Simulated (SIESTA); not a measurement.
Crystal: CaF2.

```
Ca F
1.0
     3.53250    0.00000    0.00000
     0.00000    4.16744    0.00000
     0.00000    0.00000    5.97778
Ca F
2 4
Cartesian
  0.0000 3.5633 1.2070
  0.0000 0.6041 4.1959
  1.7663 3.7939 2.8698
  0.0000 1.5287 2.0982
  0.0000 2.6387 5.0871
  1.7663 0.3735 5.8587
```

The cell comes from a database or a generator and needn't be the stable form of this composition.

Base run:

```yaml
Program: SIESTA 5.4.2
Functional: PBEsol
Potentials_or_basis: PseudoDojo 0.4 standard (PBEsol files)
Basis: DZP (energy shift 0.003 Ry; two zetas on semicore shells; d shell added on Ca)
Grid_cutoff: 800 Ry
Energy_shift: 0.003 Ry
k_mesh: 8 × 7 × 5
Occupations: fermi-dirac, width 0.05 eV
Spin: no spin polarisation
```

Its results: band gap on the k mesh 6.10 eV, indirect (least direct gap 6.48 eV); pressure -3.7 GPa; largest force 0.102 eV/Å.

Task: The run is repeated on the same cell with these changes: functional from PBEsol to LDA; potentials or basis from PseudoDojo 0.4 standard (PBEsol files) to PseudoDojo 0.4 standard (LDA files). What comes out?

Result: Band gap on the k mesh 5.89 eV, indirect (least direct gap 6.28 eV); pressure -7.8 GPa; largest force 0.181 eV/Å.

Caveats: the basis of atomic orbitals isn't converged, which shifts pressures, moduli and gaps.

Wall-clock times with 6 atoms in the input: LDA band structure, 68 s; PBEsol band structure, 75 s. They ran on one thread of Intel Xeon 6975P-C (Granite Rapids). Launch command of the longer: `siesta CaF2.fdf > CaF2.out 2>&1`. Each time covers all that its run computed. The hosts were shared with other jobs, which can slow a run.
